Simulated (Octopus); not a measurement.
GaN:

```xyz
4
Lattice="3.1800 0.0000 0.0000 -1.5900 2.7540 0.0000 0.0000 0.0000 5.1660" Properties=species:S:1:pos:R:3 pbc="T T T"
Ga    1.5900    0.9180    2.5830
Ga    0.0000    1.8360    0.0000
N     1.5900    0.9180    4.5203
N     0.0000    1.8360    1.9373
```

Base run:

- Program: Octopus 16.4
- Functional: PBE
- Potentials or basis: pseudodojo_pbe (PseudoDojo 0.5, PBE)
- Grid spacing: 0.122 × 0.122 × 0.123 Å
- k mesh: 10 × 10 × 5
- Occupations: fermi-dirac, width 0.05 eV
- Spin: no spin polarisation

Its results: band gap on the k mesh 2.01 eV, direct; largest force 0.138 eV/Å.

Problem. The run is repeated on the same cell with these changes: functional from PBE to PBEsol; potentials or basis from pseudodojo_pbe (PseudoDojo 0.5, PBE) to pseudodojo_pbesol (PseudoDojo 0.4, PBEsol). What comes out?

Solution. Band gap on the k mesh 1.95 eV, direct; largest force 0.132 eV/Å.

Caveats: an odd mesh through Γ misses points on the zone boundary, where band edges often lie.

Not every run made on this cell is shown here.

Wall time of the runs with 4 atoms in the input: PBEsol single point, 10 min on one thread of Intel Xeon 6975P-C (Granite Rapids); PBE single point, 15 min on one thread of Arm Neoverse V2. The times give a sense of scale, and aren't a controlled comparison. The hosts were shared, so the times are rough.
